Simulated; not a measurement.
Rigid cleavage in InP

Level of theory: DFT r2SCAN, scalar-relativistic, plane waves, PAW. Cutoff 500 eV, Γ-centred 7×7×3 k-points, Gaussian smearing of 0.05 eV. No spin polarisation. Energies are free energies at this smearing, counted from the undisturbed cell; pressure is positive in compression.

Zero of the scan (relaxed at this level):

```
In P
1.0
     2.95357   -2.95357    0.00000
     2.95357    0.00000   -2.95357
     5.90714    5.90714    5.90714
In P
3 3
Direct
  0.00000 0.00000 0.79170
  0.33333 0.33333 0.45837
  0.66667 0.66667 0.12503
  0.66667 0.66667 0.87503
  0.00000 0.00000 0.54170
  0.33333 0.33333 0.20837
```

The cut lies on the cell's a–b face, a (1 -1 1) plane (indices in the standard cell, whose axes needn't be the Cartesian ones shown) of area 15.11 Å², between layers 2.56 Å apart. Vector c is lengthened by d along the normal with the atoms' Cartesian places fixed: one unrelaxed cut a cell.

| d (Å) | energy (J/m²) | traction dE/dd (GPa) | gap on the mesh (eV) |
| --- | --- | --- | --- |
| -0.30 | 0.49 | -39.6 | 1.09 |
| -0.15 | 0.10 | -14.6 | 1.09 |
| 0.00 | 0.00 | 0.0 | 1.03 |
| 0.25 | 0.17 | 11.4 | 0.82 |
| 0.50 | 0.51 | 14.7 | 0.53 |
| 0.75 | 0.88 | 14.5 | 0.26 |
| 1.00 | 1.22 | 12.9 | 0.06 |
| 1.50 | 1.77 | 8.8 | 0.00 |
| 2.00 | 2.10 | 4.9 | 0.00 |
| 3.00 | 2.38 | 1.2 | 0.00 |
| 4.50 | 2.46 | 0.2 | 0.00 |
| 6.00 | 2.48 | 0.1 | 0.00 |

Where the gap reads zero the k-mesh, chosen for the insulator, is on the coarse side.

Cost: 12 runs of about 5.8 core-minutes in all, on Intel Xeon Platinum 8175M (Skylake/Cascade Lake) (shared hosts).